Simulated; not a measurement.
The system is BaF2 (Frankdicksonite).

```
CELL_PARAMETERS angstrom
0.00000 3.10005 3.10005
3.10005 0.00000 3.10005
3.10005 3.10005 0.00000
ATOMIC_POSITIONS crystal
Ba 0.00000 0.00000 0.00000
F 0.75000 0.75000 0.75000
F 0.25000 0.25000 0.25000
```

- Program: an electronic-structure code
- Task: relaxation of cell and atoms
- Functional: PBEsol
- Dispersion: D4
- Potentials or basis: built-in PAW
- Cutoff: 420 eV (not typed: the program's choice for these potentials)
- k mesh: 8 × 8 × 8
- Occupations: fermi-dirac, width 0.05 eV
- Spin: no spin polarisation

At the start: volume 19.86 Å³/atom.

Problem. Where does the relaxation end?

Solution. It ends after 6 steps and the volume is 19.08 Å³/atom (-3.9 %); space group Fm-3m (No. 225, to 0.05 Å).

Step by step:
```
step  energy change (eV)  largest force (eV/Å)  volume (Å³)
   1              0.0000                0.0000        59.58
   2             -0.0220                0.0000        57.54
   3             -0.0225                0.0000        57.38
   4             -0.0179                0.0000        57.38
   5             -0.0184                0.0000        57.23
   6             -0.0178                0.0000        57.23
```

Final structure:
```xyz
3
Lattice="0.0000 3.0587 3.0587 3.0587 0.0000 3.0587 3.0587 3.0587 0.0000" Properties=species:S:1:pos:R:3 pbc="T T T"
Ba    0.0000    0.0000    0.0000
F     4.5881    4.5881    4.5881
F     1.5294    1.5294    1.5294
```

Caveat: the plane-wave basis is chosen anew once the cell has moved, so the energies of steps on either side of that aren't comparable; the pressure holds a Pulay correction of +0.4 GPa for the finite cutoff; the PAW data sets come from PBE, with cores solved anew for the run's functional, which leaves a small shift of forces and pressure.

Run time: the PBEsol+D4 cell relaxation behind this (3 atoms in its input) took 2.4 s (wall time) on 2 threads of AMD EPYC 9R45 (Zen 5), with a peak memory of 0.4 GiB. Command: `dft run input.yaml --threads 2 --pin off --max-ram 5632MiB --backend cpu --events-out ev --progress --plain --runs-dir out`. The host was shared with other jobs. The program was a development build.
